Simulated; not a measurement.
Runs of the program on Ge2Mo. Symmetry: I4/mmm, No. 139, tetragonal system. Conventional cell: a = 3.320 Å, b = 3.320 Å, c = 8.186 Å, α = 90.00°, β = 90.00°, γ = 90.00°. Mo (site symmetry 4/mmm) is surrounded by 10 Ge at 2.70 to 2.77 Å. Ge (site symmetry 4mm) has 5 Ge at 2.65 to 2.76 Å and 5 Mo at 2.70 to 2.77 Å as nearest neighbours. The cell comes from a database or a generator and needn't be the stable form of this composition.

```tsv
task	level	cutoff (eV)	points for each segment of the path	gap on the mesh (eV)	pressure (GPa)	largest force (eV/Å)
single point	r2SCAN0	500	-	none	-5.1	0.17
single point	r2SCAN50	500	-	none	-9.8	0.29
single point	B3LYP	420	-	none	6.3	(b)
single point	PBE0	420	-	none	-3.1	0.01
single point	r2SCANh	500	-	none	-2.2	0.01
single point	HF	420	-	none	1.3	(a)
single point	PBEsol0	420	-	none	-7.3	0.06
band structure	HSE06	420	4	none	(c)	0.02
band structure	HSEsol	420	4	none	-6.5	0.06
band structure	HSE03	420	4	none	-1.8	-
```

Alike in all rows: potentials or basis built-in PAW; no spin polarisation; cell as given; k mesh 6 × 6 × 6; smearing fermi-dirac 0.05 eV; the mesh is coarse, so values aren't converged.

**Question.** Estimate the missing entries.

**Answer.** (a) 0.52; (b) 0.08; (c) -2.6.

Caveats: all runs use coarse meshes; the PAW data sets come from PBE, with cores solved anew for the run's functional, which leaves a small shift of forces and pressure; the thresholds are loose for stress.

A k mesh can miss the band edges, and the runs leave out spin-orbit coupling on Ge, Mo.

A gap of «none» marks a metal or a gap under the smearing width.

Timing: 10 timed runs behind this (inputs of 3 atoms) took 24 s to 1.7 min of wall time each (median 45 s), on one NVIDIA H100 GPU, with 2 threads of AMD EPYC 7R13 (Zen 3). Among them: PBEsol0 single point, 24 s; r2SCANh single point, 28 s; HF single point, 41 s; r2SCAN50 single point, 48 s; HSE03 band structure, 90 s; HSE06 band structure, 1.7 min. Each time covers all that its run computed. The hosts were shared, so the times are rough. The program was a development build.
